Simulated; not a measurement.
**Two states of FeClO**

```yaml
crystal:
  lattice:
    - [3.71918, 0.00000, 0.00000]
    - [0.00000, 7.58714, 0.00000]
    - [0.00000, 0.00000, 3.27288]
  atoms:
    - { symbol: Fe, position: [0.00000, 0.09700, 0.50000] }
    - { symbol: Fe, position: [0.50000, 0.90300, 0.00000] }
    - { symbol: Cl, position: [0.00000, 0.30500, 0.00000] }
    - { symbol: Cl, position: [0.50000, 0.69500, 0.50000] }
    - { symbol: O, position: [0.00000, 0.91700, 0.00000] }
    - { symbol: O, position: [0.50000, 0.08300, 0.50000] }
```

Single point with PBE, with U_eff = 2.38 eV on Fe d (all-electron-ortho-atomic projectors). Cutoff 420 eV, PAW datasets, 6×3×6 Γ-centred k mesh, fermi-dirac filling (width 0.1 eV). The cell carries a charge of +1 e on a uniform background.

State A: Fe1 up, Fe2 down (collinear spin). State B: Fe1 up, Fe2 up (collinear spin).

Question: Which state is lower, and how do they differ?

Answer: State A is lower by 15.1 meV an atom at zero smearing; in free energy at this smearing B lies +13.9 meV an atom from A.

| state | free energy (meV/atom) | largest moment in a small sphere (μB) | net moment (μB/cell) | gap on mesh (eV) | pressure (GPa) | largest force (eV/Å) |
| --- | --- | --- | --- | --- | --- | --- |
| A | 0.0 | 3.39 | 0.00 | metal | n/a | 1.26 |
| B | 13.9 | 3.43 | 8.90 | metal | n/a | 1.32 |

Origin: a database entry at a rescaled volume. Caveats: another magnetic order, which this cell may not hold, can open a gap; the k mesh is coarse if the cell is a metal; charged cell with a uniform background.

Time and hardware: of two timed runs behind this (inputs of 6 atoms), the shorter took 83 s of wall time and the longer 2.4 min, on one thread (processor not recorded). The program was a development build.
